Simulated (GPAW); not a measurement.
A run of GPAW 26.7.0:

Contents of run.py:

```python
import numpy as np
from ase import Atoms
from ase.dft.bandgap import bandgap
from ase.io import write
from ase.units import GPa
from gpaw import GPAW, PW, setup_paths
from gpaw.spinorbit import soc_eigenstates

setup_paths.insert(0, '.')

atoms = Atoms(['Ag', 'Al', 'Al', 'Al'],
              cell=[[4.081513, 0.0, 0.0],
                    [0.0, 4.081513, 0.0],
                    [0.0, 0.0, 4.081513]],
              scaled_positions=[[0.0, 0.0, 0.0],
                                [0.5, 0.5, 0.0],
                                [0.5, 0.0, 0.5],
                                [0.0, 0.5, 0.5]],
              pbc=True)

calc = GPAW(mode=PW(600),
            xc='PBEsol',
            kpts={'size': (7, 7, 7), 'gamma': True},
            occupations={'name': 'fermi-dirac', 'width': 0.05},
            nbands=26,
            convergence={'density': 1e-05, 'energy': 1e-05},
            maxiter=150,
            txt='gpaw.txt')
atoms.calc = calc
energy = atoms.get_potential_energy()
forces = atoms.get_forces()
stress = atoms.get_stress()
calc.write('gs.gpw')
write('result.traj', atoms)
print(f'Energy: {energy:.6f} eV')
print('Forces (eV/A):')
print(forces.round(4))
print('Stress (GPa):', (stress / GPa).round(3))
print('Fermi level:', round(calc.get_fermi_level(), 4), 'eV')
print(f'Gap: {bandgap(calc)[0]:.4f} eV, direct: {bandgap(calc, direct=True)[0]:.4f} eV')

path = atoms.cell.bandpath('GXMGRX,MR', npoints=80, eps=1e-4)
bs_calc = calc.fixed_density(kpts=path, symmetry='off', nbands=41,
                             convergence={'bands': 'CBM+6.0', 'eigenstates': 1e-6}, txt='bands.txt')
bs = bs_calc.band_structure()
bs.write('bs.json')
print(f'Gap on the path: {bandgap(bs_calc)[0]:.4f} eV')

soc = soc_eigenstates(bs_calc, theta=90, phi=45)
np.savetxt('soc_bands.dat', soc.eigenvalues(), fmt='%.4f')
mesh = soc_eigenstates('gs.gpw', theta=90, phi=45)
np.savetxt('soc_mesh.dat', mesh.eigenvalues(), fmt='%.4f')
print('Fermi level with spin-orbit coupling:', round(mesh.fermi_level, 4), 'eV')
```

Potentials or basis: PAW data sets generated in the run's folder for this functional, pw.

Run with:

```sh
$ gpaw-setup -f PBEsol Ag Al
$ OMP_NUM_THREADS=1 python run.py
```

Hardware: 1 thread of Arm Neoverse V1 (shared host).

Estimate the wall time of this run.

Run time: 83 s on 1 thread of Arm Neoverse V1, with other jobs on the host, peak memory 0.43 GiB. Counts: scf iterations 15, plane waves 2301, bands 26, k points 20.
